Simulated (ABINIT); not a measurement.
Input of an ABINIT 10.8.3 (patched build) run:

Contents of run.abi:

```
pp_dirpath "./"
pseudos "S.LDA_PW-JTH.xml, O.LDA_PW-JTH.xml, C.LDA_PW-JTH.xml"

acell 8.4352724155 8.4352724155 8.021833635
rprim
     0.5826297867    -0.8127376770     0.0000000000
     0.5826297867     0.8127376770     0.0000000000
    -0.2193159575     0.0000000000     0.9756538888
ntypat 3
znucl 16 8 6
natom 3
typat 1 2 3
xred
     0.3116820000     0.3116820000     0.9985050000
     0.7837420000     0.7837420000     0.4364290000
     0.5803870000     0.5803870000     0.2483450000
chkprim 0
chksymtnons 0
tolsym 1.0e-6

ecut 23.0
pawecutdg 45.0
pawovlp -1

kptopt 1
ngkpt 7 7 7
nshiftk 1
shiftk 0.0 0.0 0.0

ixc 7

nband 12
occopt 3
tsmear 0.00183747

nstep 100
tolvrs 1.0e-9

iomode 3
prtwf 0
prtden 0
prteig 0
prtebands 0
enunit 2

ionmov 2
ntime 60
tolmxf 5.0e-5
optcell 2
dilatmx 1.08
ecutsm 0.5
```

Potentials or basis: JTH PAW LDA v2.0.

Command:

```console
$ mpirun --bind-to none -np 4 abinit run.abi > log 2>&1
```

Question: Estimate the relaxed cell.

Answer: a = 3.822 Å, b = 3.822 Å, c = 3.823 Å, α = 98.01°, β = 98.01°, γ = 97.72°.

Question: Estimate the relaxed volume.

Answer: 18.02 Å³/atom.

Question: Predict the space group after relaxing (to 0.05 Å).

Answer: R3m (No. 160).

Question: Estimate the band gap on the k mesh.

Answer: 4.28 eV, indirect (least direct gap 4.47 eV).

Final structure:
```xyz
3
Lattice="2.5142 -2.8783 0.0292 2.5142 2.8783 0.0292 -0.8535 0.0000 3.7264" Properties=species:S:1:pos:R:3 pbc="T T T"
S     0.7110    0.0000    3.6485
O     3.5690    0.0000    1.7537
C     2.7099    0.0000    0.9683
```

Caveat: the atomic spheres overlap; the volume moved by over 15 %; an odd mesh through Γ misses points on the zone boundary, where band edges often lie.

The LDA cell relaxation behind this (3 atoms in its input) took 13 min of wall time on 4 MPI ranks of Arm Neoverse V2. The host was shared, so the time is rough.
